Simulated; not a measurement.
# Na3InF6: one candidate structure, part 2 of 2

Where does Na3InF6 go from the start given, structure listed in a database for this formula (Fm-3m, No. 225)?

DFT PBEsol, scalar-relativistic, plane waves, PAW. The steps go on from the part before.

## 3. The relaxation

Contents of input.yaml:

```yaml
crystal:
  lattice:
    - [0.0, 4.284763, 4.284763]
    - [4.284763, 0.0, 4.284763]
    - [4.284763, 4.284763, 0.0]
  atoms:
    - { symbol: Na, position: [0.25, 0.25, 0.25] }
    - { symbol: Na, position: [0.75, 0.75, 0.75] }
    - { symbol: Na, position: [0.5, 0.5, 0.5] }
    - { symbol: In, position: [0.0, 0.0, 0.0] }
    - { symbol: F, position: [0.243308, 0.243308, 0.756692] }
    - { symbol: F, position: [0.243308, 0.756692, 0.756692] }
    - { symbol: F, position: [0.756692, 0.756692, 0.243308] }
    - { symbol: F, position: [0.243308, 0.756692, 0.243308] }
    - { symbol: F, position: [0.756692, 0.243308, 0.756692] }
    - { symbol: F, position: [0.756692, 0.243308, 0.243308] }
basis:
  ecutwfc: 420
kpoints:
  mp_grid: { grid: [6, 6, 6] }
hamiltonian:
  xc: pbesol
scf:
  occupations: { method: gaussian, width: 0.02 }
output:
  forces: true
  stress: true
  eigenvalues: true
relax:
  adjacent_minimum: "off"
  f_tol: 0.01
  max_steps: 80
  cell: { stress_tol: 0.05 }
```

The run is started by

```
$ dft run input.yaml --threads 1 --pin off --max-ram 2560MiB --backend cpu --events-out ev --progress --plain --runs-dir out
```

Output:

```text
Warning: RAYON_NUM_THREADS=1 ignored (pool sized by the plan → 1); use --threads N
Engine: dft, aarch64-unknown-linux-gnu
Pseudopotentials: kind: paw
Pseudopotential: Na, paw, valence charge 9, recommended cutoff 420 eV (normal), Na.paw
Pseudopotential: In, paw, valence charge 13, recommended cutoff 420 eV (normal), In.paw
Pseudopotential: F, paw, valence charge 7, recommended cutoff 420 eV (normal), F.paw
Functional definition: PBEsol
  exchange = pbesol_x
  correlation = pbesol_c
Crystal: 10 atoms, lattice volume = 157.330 Å³
Basis set: ecut = 420 eV, 3119 PW (Γ), exchange–correlation on 90×90×90 points (8 copies of the dense FFT grid, shifted against one another)
Bands: 51, of which v1, the nominal top of the filled ones, is band 41 counted from 1 (40 counted from 0)
Symmetry: 48 space group operations
Space group: Fm-3m (ITA 225), of the structure as read, at distance tolerance 5.4e-5 Å
k-points: 16 of 216
Non-local potential: Na, projectors of the file, l = 0: 3, l = 1: 2, l = 2: 1
Non-local potential: In, projectors of the file, l = 0: 2, l = 1: 2, l = 2: 2, l = 3: 2
Non-local potential: F, projectors of the file, l = 0: 2, l = 1: 2, l = 2: 1
PAW form: soft (Blöchl's): semilocal exchange-correlation on the pseudo side does not see the compensation charge
PAW frozen core: Na, regenerated for the run's functional, and the local potential with it (the file was generated under x = pbe(κ = 0.804, μ = 0.2195149727645171), c = pbe(β = 0.06672455060314922))
PAW frozen core: In, regenerated for the run's functional, and the local potential with it (the file was generated under x = pbe(κ = 0.804, μ = 0.2195149727645171), c = pbe(β = 0.06672455060314922))
PAW frozen core: F, regenerated for the run's functional, and the local potential with it (the file was generated under x = pbe(κ = 0.804, μ = 0.2195149727645171), c = pbe(β = 0.06672455060314922))
PAW one-centre angular grid: Na, 110 points (default); XC on 64 Gauss nodes
PAW one-centre angular grid: In, 590 points (default); XC on 64 Gauss nodes
PAW one-centre angular grid: F, 110 points (default); XC on 64 Gauss nodes
Initial density: superposition of atomic densities (neutral atoms: chi_scale 0, normalization atom), corrected by the library's trained network
Initial wavefunctions: pseudopotential atomic-orbital guess
Functional: x = pbesol(κ = 0.804, μ = 0.12345679012345678), c = pbesol(β = 0.046)
SCF iter   1: F=—  HF=-14764.507876 eV  |F-HF|=—  |Δ(HF+E_count)|=         —  Δρ=1.23e-2  dr2=1.53e-1  ethr=1.77e-3  ⟨swp⟩=6.8  Hψ=3412  notcnv=0  defer=3
preconditioner: auto → Resta (q_TF=auto, 2.448 Å⁻¹)  ε∞=2.7  [insulator: Δε(μ)=4.509 eV  Ē_g=19.823 eV  σ=0.020 eV  W_gap=1.00  n_scr=50 (ndim 8)  ℏωp=25.8 eV  f_vac=0.249  D(μ)=0.00/eV (n_scr^D=0)  ε∞_Penn≈2.7]
SCF iter   2: F=—  HF=-14764.464058 eV  |F-HF|=—  |Δ(HF+E_count)|=   4.38e-2  Δρ=2.93e-3  dr2=5.69e-3  ethr=1.86e-4  ⟨swp⟩=2.0  Hψ=1545  notcnv=0  defer=52
SCF iter   3: F=—  HF=-14764.462528 eV  |F-HF|=—  |Δ(HF+E_count)|=   1.53e-3  Δρ=7.09e-4  dr2=5.60e-4  ethr=6.93e-6  ⟨swp⟩=2.0  Hψ=1335  notcnv=0  defer=52
SCF iter   4: F=—  HF=-14764.462541 eV  |F-HF|=—  |Δ(HF+E_count)|=   1.29e-5  Δρ=1.57e-4  dr2=3.46e-5  ethr=6.83e-7  ⟨swp⟩=3.0  Hψ=1263  notcnv=0  defer=52
SCF iter   5: F=—  HF=-14764.462744 eV  |F-HF|=—  |Δ(HF+E_count)|=   2.03e-4  Δρ=2.76e-5  dr2=1.13e-6  ethr=4.22e-8  ⟨swp⟩=2.0  Hψ=1133  notcnv=0  defer=52
SCF iter   6: F=—  HF=-14764.462745 eV  |F-HF|=—  |Δ(HF+E_count)|=   4.56e-7  Δρ=8.18e-6  dr2=1.35e-7  ethr=1.22e-10  ⟨swp⟩=9.9  Hψ=3751  notcnv=0
SCF iter   7: F=-14764.462745 eV  HF=-14764.462745 eV  |F-HF|=1.14e-9  |Δ(HF+E_count)|=   8.13e-9  Δρ=1.96e-6  dr2=6.78e-9  ethr=1.22e-10  ⟨swp⟩=4.7  Hψ=2609  notcnv=0
SCF 1 converged in 7 iterations: F = -14764.462745 eV  dr2 = 6.78e-9
relax step   1: F+E_penalty+E_count = -14764.46274479 eV  Δ(F+E_penalty+E_count) = +0.000e0 eV  max|allowed force component| = 2.604e-1 eV/Å  Δτ_max = 0.0000 Å  P = -2.220 GPa  Ω = 157.330 Å³  (7 SCF iters, dr2 threshold 1.00e-7 eV, accepted)
Crystal: 10 atoms, lattice volume = 153.718 Å³
Basis set: ecut = 420 eV, 2975 PW (Γ), exchange–correlation on 90×90×90 points (8 copies of the dense FFT grid, shifted against one another)
Initial density: handed on by an earlier stage of this run
Initial wavefunctions: those handed on with the density
iter 1 solved again at ethr=8.66e-6 eV; its pass at ethr=3.10e-3 eV (dr2=7.10e-3 eV) is discarded
SCF iter   1: F=—  HF=-14764.512751 eV  |F-HF|=—  |Δ(HF+E_count)|=         —  Δρ=2.36e-3  dr2=6.84e-3  ethr=8.66e-6  ⟨swp⟩=3.0  Hψ=4118  notcnv=0
preconditioner: auto → Resta (q_TF=auto, 2.457 Å⁻¹)  ε∞=2.7  [insulator: Δε(μ)=4.776 eV  Ē_g=20.096 eV  σ=0.020 eV  W_gap=1.00  n_scr=50 (ndim 8)  ℏωp=26.1 eV  f_vac=0.233  D(μ)=0.00/eV (n_scr^D=0)  ε∞_Penn≈2.7]
SCF iter   2: F=—  HF=-14764.510041 eV  |F-HF|=—  |Δ(HF+E_count)|=   2.71e-3  Δρ=1.19e-3  dr2=1.51e-3  ethr=8.34e-6  ⟨swp⟩=2.0  Hψ=1340  notcnv=0
SCF iter   3: F=—  HF=-14764.509438 eV  |F-HF|=—  |Δ(HF+E_count)|=   6.04e-4  Δρ=3.56e-4  dr2=2.08e-4  ethr=1.84e-6  ⟨swp⟩=3.0  Hψ=1582  notcnv=0
SCF iter   4: F=—  HF=-14764.509573 eV  |F-HF|=—  |Δ(HF+E_count)|=   1.36e-4  Δρ=2.03e-4  dr2=4.69e-5  ethr=2.53e-7  ⟨swp⟩=2.0  Hψ=1104  notcnv=0
SCF iter   5: F=—  HF=-14764.509567 eV  |F-HF|=—  |Δ(HF+E_count)|=   6.52e-6  Δρ=5.07e-5  dr2=2.03e-6  ethr=5.72e-8  ⟨swp⟩=2.1  Hψ=1165  notcnv=0
SCF iter   6: F=-14764.509569 eV  HF=-14764.509569 eV  |F-HF|=4.61e-8  |Δ(HF+E_count)|=   2.18e-6  Δρ=7.05e-6  dr2=5.92e-8  ethr=1.22e-9  ⟨swp⟩=6.6  Hψ=3084  notcnv=0
SCF 2 converged in 6 iterations: F = -14764.509569 eV  dr2 = 5.92e-8
relax step   2: F+E_penalty+E_count = -14764.50956914 eV  Δ(F+E_penalty+E_count) = -4.682e-2 eV  max|allowed force component| = 5.528e-2 eV/Å  Δτ_max = 0.0074 Å  P = -0.435 GPa  Ω = 153.718 Å³  energy of the carried Pulay correction = +1.177e-2 eV  (6 SCF iters, dr2 threshold 1.00e-6 eV, accepted)
Crystal: 10 atoms, lattice volume = 152.013 Å³
iter 1 solved again at ethr=2.58e-6 eV; its pass at ethr=3.10e-3 eV (dr2=2.11e-3 eV) is discarded
SCF iter   1: F=—  HF=-14764.519683 eV  |F-HF|=—  |Δ(HF+E_count)|=         —  Δρ=1.42e-3  dr2=2.06e-3  ethr=2.58e-6  ⟨swp⟩=2.4  Hψ=3935  notcnv=0
preconditioner: auto → Resta (q_TF=auto, 2.462 Å⁻¹)  ε∞=2.7  [insulator: Δε(μ)=4.806 eV  Ē_g=20.129 eV  σ=0.020 eV  W_gap=1.00  n_scr=50 (ndim 8)  ℏωp=26.3 eV  f_vac=0.231  D(μ)=0.00/eV (n_scr^D=0)  ε∞_Penn≈2.7]
SCF iter   2: F=—  HF=-14764.518987 eV  |F-HF|=—  |Δ(HF+E_count)|=   6.96e-4  Δρ=6.96e-4  dr2=3.32e-4  ethr=2.51e-6  ⟨swp⟩=2.0  Hψ=1318  notcnv=0
SCF iter   3: F=—  HF=-14764.519077 eV  |F-HF|=—  |Δ(HF+E_count)|=   9.04e-5  Δρ=3.04e-4  dr2=9.09e-5  ethr=4.05e-7  ⟨swp⟩=2.0  Hψ=1328  notcnv=0
SCF iter   4: F=—  HF=-14764.519044 eV  |F-HF|=—  |Δ(HF+E_count)|=   3.26e-5  Δρ=6.22e-5  dr2=6.13e-6  ethr=1.11e-7  ⟨swp⟩=2.8  Hψ=1346  notcnv=0
SCF iter   5: F=-14764.519044 eV  HF=-14764.519044 eV  |F-HF|=3.01e-7  |Δ(HF+E_count)|=   3.11e-7  Δρ=2.00e-5  dr2=3.05e-7  ethr=5.78e-10  ⟨swp⟩=3.8  Hψ=3328  notcnv=0
SCF 3 converged in 5 iterations: F = -14764.519044 eV  dr2 = 3.05e-7
relax step   3: F+E_penalty+E_count = -14764.51904434 eV  Δ(F+E_penalty+E_count) = -9.475e-3 eV  max|allowed force component| = 1.672e-2 eV/Å  Δτ_max = 0.0064 Å  P = -0.019 GPa  Ω = 152.013 Å³  energy of the carried Pulay correction = +1.742e-2 eV  (5 SCF iters, dr2 threshold 4.74e-7 eV, accepted)
[... 9 lines left out ...]
relax step   4: F+E_penalty+E_count = -14764.51978819 eV  Δ(F+E_penalty+E_count) = -7.438e-4 eV  max|allowed force component| = 7.834e-4 eV/Å  Δτ_max = 0.0014 Å  P = -0.001 GPa  Ω = 151.814 Å³  energy of the carried Pulay correction = +1.809e-2 eV  (5 SCF iters, dr2 threshold 1.75e-8 eV, accepted)
[... 9 lines left out ...]
relax step   5: F+E_penalty+E_count = -14764.50465734 eV  Δ(F+E_penalty+E_count) = +1.513e-2 eV  max|allowed force component| = 1.638e-3 eV/Å  Δτ_max = 0.0000 Å  P = -0.207 GPa  Ω = 151.814 Å³  stress off target by 2.07e-1 GPa  SCF on the basis re-selected at this cell (its energy is not comparable with the rows above)  (5 SCF iters)
[... 11 lines left out ...]
relax step   6: F+E_penalty+E_count = -14764.50727506 eV  Δ(F+E_penalty+E_count) = -2.618e-3 eV  max|allowed force component| = 9.162e-4 eV/Å  Δτ_max = 0.0016 Å  P = +0.004 GPa  Ω = 151.149 Å³  energy of the carried Pulay correction = +2.200e-3 eV  (5 SCF iters, dr2 threshold 1.07e-7 eV, accepted)
Basis set: ecut = 420 eV, 2891 PW (Γ), exchange–correlation on 80×80×80 points (8 copies of the dense FFT grid, shifted against one another)
iter 1 solved again at ethr=1.27e-7 eV; its pass at ethr=3.10e-3 eV (dr2=1.04e-4 eV) is discarded
SCF iter   1: F=—  HF=-14764.505392 eV  |F-HF|=—  |Δ(HF+E_count)|=         —  Δρ=3.97e-5  dr2=4.02e-7  ethr=1.27e-7  ⟨swp⟩=3.1  Hψ=5163  notcnv=0
preconditioner: auto → Resta (q_TF=auto, 2.464 Å⁻¹)  ε∞=2.7  [insulator: Δε(μ)=4.842 eV  Ē_g=20.150 eV  σ=0.020 eV  W_gap=1.00  n_scr=26 (ndim 8)  ℏωp=26.3 eV  f_vac=0.230  D(μ)=0.00/eV (n_scr^D=0)  ε∞_Penn≈2.7]
SCF iter   2: F=—  HF=-14764.505523 eV  |F-HF|=—  |Δ(HF+E_count)|=   1.31e-4  Δρ=1.73e-5  dr2=1.45e-7  ethr=4.90e-10  ⟨swp⟩=2.0  Hψ=1442  notcnv=0
SCF iter   3: F=—  HF=-14764.505523 eV  |F-HF|=—  |Δ(HF+E_count)|=   5.18e-8  Δρ=8.45e-6  dr2=1.93e-8  ethr=1.76e-10  ⟨swp⟩=2.0  Hψ=1006  notcnv=0
SCF iter   4: F=—  HF=-14764.505523 eV  |F-HF|=—  |Δ(HF+E_count)|=   2.35e-8  Δρ=6.81e-7  dr2=5.05e-10  ethr=2.36e-11  ⟨swp⟩=2.0  Hψ=1054  notcnv=0
SCF iter   5: F=—  HF=-14764.505523 eV  |F-HF|=—  |Δ(HF+E_count)|=  6.18e-10  Δρ=2.68e-7  dr2=1.07e-10  ethr=1.00e-12  ⟨swp⟩=4.1  Hψ=2847  notcnv=0
SCF iter   6: F=-14764.505523 eV  HF=-14764.505523 eV  |F-HF|=2.00e-11  |Δ(HF+E_count)|=  1.96e-10  Δρ=9.59e-8  dr2=1.70e-11  ethr=1.00e-12  ⟨swp⟩=4.0  Hψ=2450  notcnv=0
SCF 7 converged in 6 iterations: F = -14764.505523 eV  dr2 = 1.70e-11
relax step   7: F+E_penalty+E_count = -14764.50552296 eV  Δ(F+E_penalty+E_count) = +1.752e-3 eV  max|allowed force component| = 8.379e-4 eV/Å  Δτ_max = 0.0000 Å  P = -0.011 GPa  Ω = 151.149 Å³  stress off target by 1.12e-2 GPa  SCF on the basis re-selected at this cell (its energy is not comparable with the rows above)  (6 SCF iters)
basis re-selected at this cell: Δ(F+E_penalty+E_count) = +1.752e-3 eV, ΔP = -0.016 GPa vs the last step (what re-selecting the basis moved, of the pressure what is left beyond the Pulay correction that the steps carried, after the strain that the cell walked since its last selection, with what the two solves' SCF thresholds leave and, on support functions, any second-order correction that the steps lacked; it is no measure of the basis error at this ecutwfc). The dense FFT grid was sized anew with the basis: this SCF ran on 40×40×40 points, the steps before it on 45×45×45, so part of this shift can come from that change (see relax.cell in the input reference). This SCF's stress stands 1.12e-2 GPa from its target on what of the cell is left free (relax.cell.stress_tol is 5.00e-2 GPa) and its largest allowed force component is 8.38e-4 eV/Å (relax.f_tol is 1.00e-2 eV/Å): within both
SCF converged after 6 iterations
Free energy (F): -14764.505523 eV
Harris-Foulkes:  -14764.505523 eV  (|F-HF|=2.00e-11)
Internal energy: -14764.505523 eV  (E = F + TS)
E sigma→0 (E₀):  -14764.505523 eV
Fermi energy:    2.961913 eV
--- Per-component energies (eV) ---
  E_band       = -967.097423
  E_kinetic    = 1846.599203
  E_local      = -8849.539418  (includes V_loc(G=0)·N_el)
  E_nonlocal   = 1164.403835
  E_hartree    = 3276.754696
  E_xc         = -799.088214
  E_vxc        = -855.789018  (∫ρ·V_xc dr)
  E_paw        = -6014.121253  (= ΣΔE_a)
  E_vpaw       = -826.293486  (= ΣTr[D̂ρ^β])
  E_aug_tail   = 0.012345  (compensation charges beyond the density's cutoff)
  E_ewald      = -5390.181357
  E_core_change = 0.654640  (= ΣΔE_core)
  E_smearing   = -0.000000  (= −TS)
  E_closure    = 0.000000  (closes the sum)
  Σ components = -14764.505523   (vs F -14764.505523, Δ=0.00e0)
--- Forces (eV/Å), atoms counted from 1 ---
  atom   1  Na     0.00000000     0.00000000     0.00000000
  atom   2  Na    -0.00000000    -0.00000000    -0.00000000
  atom   3  Na     0.00000000     0.00000000     0.00000000
  atom   4  In    -0.00000000     0.00000000    -0.00000000
  atom   5  F      0.00000000    -0.00000000     0.00083792
  atom   6  F     -0.00083792    -0.00000000    -0.00000000
  atom   7  F     -0.00000000     0.00000000    -0.00083792
  atom   8  F      0.00000000     0.00083792     0.00000000
  atom   9  F     -0.00000000    -0.00083792    -0.00000000
  atom  10  F      0.00083792     0.00000000     0.00000000
  max |Σ_I F_I| component: 2.53e-19 eV/Å
--- Stress (GPa, compression-positive) ---
       -0.011218      -0.000000      -0.000000
       -0.000000      -0.011218      -0.000000
       -0.000000      -0.000000      -0.011218
  P = ⅓ Tr σ = -0.0112 GPa (-0.112 kbar)
--- Band table (eV; the first three rows and the last of 16) ---
  k-point 0: bands = ["-47.9179", "-47.9176", "-45.2596", "-19.9841", "-19.9841", "-19.9841", "-19.9805", "-19.9805", "-19.9805", "-19.2271", "-18.9451", "-18.9451", "-18.9451", "-18.8441", "-18.8441", "-17.2281", "-17.2281", "-17.2281", "-9.6677", "-9.6677", "-9.6677", "-9.5745", "-9.5745", "-3.5369", "-1.6847", "-1.6847", "-1.6847", "-0.8715", "-0.8715", "-0.8715", "0.0431", "0.0431", "0.0431", "0.1047", "0.1047", "0.1047", "0.4722", "0.4722", "0.5386", "0.5386", "0.5386", "5.3830", "9.6405", "9.8556", "11.5973", "11.5973", "11.5973", "12.2880", "12.2880", "12.2880", "13.1944"]
  k-point 1: bands = ["-47.9179", "-47.9176", "-45.2596", "-19.9858", "-19.9843", "-19.9843", "-19.9832", "-19.9812", "-19.9812", "-19.2280", "-18.9670", "-18.9670", "-18.9333", "-18.8185", "-18.8185", "-17.2364", "-17.2313", "-17.2313", "-9.6674", "-9.6671", "-9.6671", "-9.5753", "-9.5753", "-3.4568", "-1.7413", "-1.6205", "-1.6205", "-0.8585", "-0.8221", "-0.8221", "-0.0512", "-0.0158", "-0.0158", "0.0717", "0.0788", "0.0788", "0.4258", "0.4258", "0.5065", "0.5155", "0.5155", "5.6773", "9.4819", "9.8103", "11.2265", "11.4651", "11.4651", "12.5035", "12.5035", "12.9771", "12.9771"]
  k-point 2: bands = ["-47.9178", "-47.9177", "-45.2596", "-19.9904", "-19.9874", "-19.9846", "-19.9846", "-19.9827", "-19.9827", "-19.2289", "-18.9961", "-18.9961", "-18.9103", "-18.7818", "-18.7818", "-17.2531", "-17.2377", "-17.2377", "-9.6670", "-9.6661", "-9.6661", "-9.5769", "-9.5769", "-3.2697", "-1.8780", "-1.4727", "-1.4727", "-0.8016", "-0.6834", "-0.6834", "-0.3774", "-0.2088", "-0.2088", "0.0626", "0.0626", "0.1487", "0.2560", "0.2560", "0.4240", "0.5315", "0.5315", "6.4174", "8.7291", "9.7744", "11.3601", "11.3601", "11.5196", "12.2035", "12.2035", "13.5701", "13.5701"]
  k-point 15: bands = ["-47.9178", "-47.9177", "-45.2596", "-20.0006", "-19.9941", "-19.9890", "-19.9830", "-19.9799", "-19.9796", "-19.1392", "-18.9528", "-18.9458", "-18.9453", "-18.9281", "-18.7964", "-17.2426", "-17.2274", "-17.2272", "-9.6676", "-9.6649", "-9.6636", "-9.6087", "-9.5763", "-3.1134", "-1.5763", "-1.4560", "-1.3776", "-0.8792", "-0.7109", "-0.3331", "-0.3020", "-0.2809", "-0.2302", "-0.1449", "-0.0413", "-0.0170", "0.0460", "0.1143", "0.2139", "0.4438", "0.4635", "7.6624", "8.5195", "9.0860", "9.7749", "11.3088", "11.3459", "12.7785", "13.7139", "14.1983", "14.3822"]
--- Relaxed structure (5 steps of the walk, 5 accepted, 2 SCFs on fresh bases) ---
  F+E_penalty+E_count = -14764.50552296 eV   max|allowed force component| = 8.379e-4 eV/Å   (the final SCF, on the basis selected at the relaxed cell)
  cell:  # Å, volume = 151.1493 Å³
    - [-5.413832784951564e-35, 4.227907002620936, 4.227907002620936]
    - [4.227907002620936, 1.687841985896664e-34, 4.227907002620936]
    - [4.227907002620936, 4.227907002620936, 1.8470723619246506e-34]
  atoms:
    - { symbol: Na, position: [0.25, 0.25, 0.25] }
    - { symbol: Na, position: [0.7500000000000001, 0.7500000000000001, 0.7500000000000001] }
    - { symbol: Na, position: [0.5, 0.5, 0.5] }
    - { symbol: In, position: [-2.429152057152486e-19, 6.578953488121347e-20, 1.0121466904802022e-19] }
    - { symbol: F, position: [0.24354133304204764, 0.24354133304204764, 0.7564586669579524] }
    - { symbol: F, position: [0.24354133304204761, 0.7564586669579524, 0.7564586669579523] }
    - { symbol: F, position: [0.7564586669579524, 0.7564586669579524, 0.24354133304204761] }
    - { symbol: F, position: [0.24354133304204761, 0.7564586669579524, 0.24354133304204761] }
    - { symbol: F, position: [0.7564586669579524, 0.24354133304204761, 0.7564586669579523] }
    - { symbol: F, position: [0.7564586669579524, 0.24354133304204761, 0.24354133304204761] }
```

Wall time 52 s (1 thread of Arm Neoverse V2, shared host); peak memory 0.46 GiB.

Relaxation path:

```csv
step,energy from step 1 (eV/cell),largest force component (eV/Å),pressure (GPa),volume (Å³)
1,0.0000,0.2604,-2.22,157.33
2,-0.0468,0.0553,-0.44,153.72
3,-0.0563,0.0167,-0.02,152.01
4,-0.0570,0.0008,0.00,151.81
5,-0.0419,0.0016,-0.21,151.81
6,-0.0445,0.0009,0.00,151.15
7,-0.0428,0.0008,-0.01,151.15
```

Step 1 is the start. Steps 5, 7 each repeat the geometry before them on a plane-wave basis chosen anew, so the energy can jump there without any move.

Lengths and angles in the start's conventional setting:

|  | before | after | change |
| --- | --- | --- | --- |
| a (Å) | 8.570 | 8.456 | -1.3 % |
| b (Å) | 8.570 | 8.456 | -1.3 % |
| c (Å) | 8.570 | 8.456 | -1.3 % |
| volume (Å³/atom) | 15.73 | 15.11 | -3.9 % |
| shortest distance (Å) | 2.085 | 2.059 | -1.2 % |
| space group (0.01 Å) | Fm-3m | Fm-3m | same |

The run keeps the 48 symmetry operations of the start, so it could not have lowered the symmetry.

## 4. Results

The summary covers parts 1 to 2. Changes of volume or cell count from the first structure of part 1.

Formation energies count from the elements, computed with the same settings in runs not shown here.

| quantity | value |
| --- | --- |
| cell (conventional) | a = 8.456 Å, b = 8.456 Å, c = 8.456 Å, α = 90.00°, β = 90.00°, γ = 90.00° |
| space group | Fm-3m (No. 225) |
| volume | 15.11 Å³/atom |
| gap on the mesh | 4.84 eV |
| formation energy from the elements | -2.563 eV/atom |

**Reading.** The space group stayed Fm-3m, and from the first guess the volume went from 15.73 to 15.11 Å³/atom. With -2.56 eV/atom it lies under the elements, which doesn't yet make it stable against other compounds of them.

These are semilocal Kohn-Sham gaps, which aren't the measured quantity. Such gaps usually fall short of the measured ones. Spin-orbit coupling is left out, though the cell holds In; it can move the gap.
